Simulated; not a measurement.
# TePd: band structure with PBEsol

The system is TePd.

```
Te Pd
1.0
     4.15210    0.00000    0.00000
    -2.07605    3.59582    0.00000
     0.00000    0.00000    5.67190
Te Pd
2 2
Direct
  0.66667 0.33333 0.75000
  0.33333 0.66667 0.25000
  0.00000 0.00000 0.50000
  0.00000 0.00000 0.00000
```

```json
{
 "Program": "unnamed code",
 "Task": "band structure",
 "Functional": "PBEsol",
 "Potentials or basis": "built-in PAW",
 "Cutoff": "420 eV (not typed: the program's choice for these potentials)",
 "k mesh": "7 × 7 × 5",
 "Occupations": "fermi-dirac, width 0.05 eV",
 "Spin": "spin-orbit coupling, no magnetisation",
 "Path": "[[\"G\", \"M\", \"K\", \"G\", \"A\", \"L\", \"H\", \"A\"], [\"L\", \"M\"], [\"K\", \"H\"]]",
 "Points for each segment of the path": "14"
}
```

* Pressure: -0.6 GPa
* Band gap on the k mesh: none (metal or under the smearing width)

Stress tensor (GPa, compression positive):
```
-0.24  0.00  0.00
 0.00 -0.24  0.00
 0.00  0.00 -1.20
```

Levels at the corners of the path, in eV from the Fermi level:
```csv
point,band 65,band 66,band 67,band 68,band 69,band 70,band 71,band 72
Γ,-0.31,-0.31,0.55,0.55,1.62,1.62,1.87,1.87
M,-2.17,-2.17,-1.57,-1.57,0.80,0.80,2.17,2.17
K,-1.26,-1.26,-1.11,-1.11,-0.54,-0.54,-0.49,-0.49
Γ,-0.31,-0.31,0.55,0.55,1.62,1.62,1.87,1.87
A,0.61,0.61,0.61,0.61,1.02,1.02,1.02,1.02
L,-0.50,-0.50,-0.50,-0.50,0.42,0.42,0.42,0.42
H,-2.07,-2.07,-1.91,-1.91,1.93,1.93,2.12,2.12
A,0.61,0.61,0.61,0.61,1.02,1.02,1.02,1.02
L,-0.50,-0.50,-0.50,-0.50,0.42,0.42,0.42,0.42
M,-2.17,-2.17,-1.57,-1.57,0.80,0.80,2.17,2.17
K,-1.26,-1.26,-1.11,-1.11,-0.54,-0.54,-0.49,-0.49
H,-2.07,-2.07,-1.91,-1.91,1.93,1.93,2.12,2.12
```

It took 120 s on 2 threads of AMD EPYC 7R43 64-Core Processor (Zen 3), with other jobs on the host, peak memory 1.2 GiB.

Caveat: the PAW data sets come from PBE, with cores solved anew for the run's functional, which leaves a small shift of forces and pressure.
